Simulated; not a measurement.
# Zone-centre modes in BaIF

All numbers below come from an electronic-structure code, DFT PBE, scalar-relativistic, plane waves, PAW. Cutoff 420 eV, Γ-centred 6×6×4 k-points, Gaussian smearing of 0.05 eV. No spin polarisation.

The undisturbed cell (relaxed at this level; it needn't be the usual structure):

```
Ba I F
1.0
     4.65043    0.00000    0.00000
     0.00000    4.65043    0.00000
     0.00000    0.00000    8.37559
Ba I F
2 2 2
Direct
  0.50000 0.00000 0.16630
  0.00000 0.50000 0.83370
  0.50000 0.00000 0.65503
  0.00000 0.50000 0.34497
  0.00000 0.00000 0.00000
  0.50000 0.50000 0.00000
```

Harmonic modes by finite displacements of 0.02 Å, without the LO–TO term.

At this geometry, is the structure stable against these modes?

Yes: no mode is imaginary beyond 10 cm⁻¹, and only the three translations lie near zero.

List the wavenumbers in cm⁻¹.

0, 0, 0, 58, 58, 60, 63, 74, 74, 91, 91, 109, 166, 166, 185, 205, 205, 237.

Cost: 1 run of about 3.2 core-minutes, on Arm Neoverse V1 (shared hosts).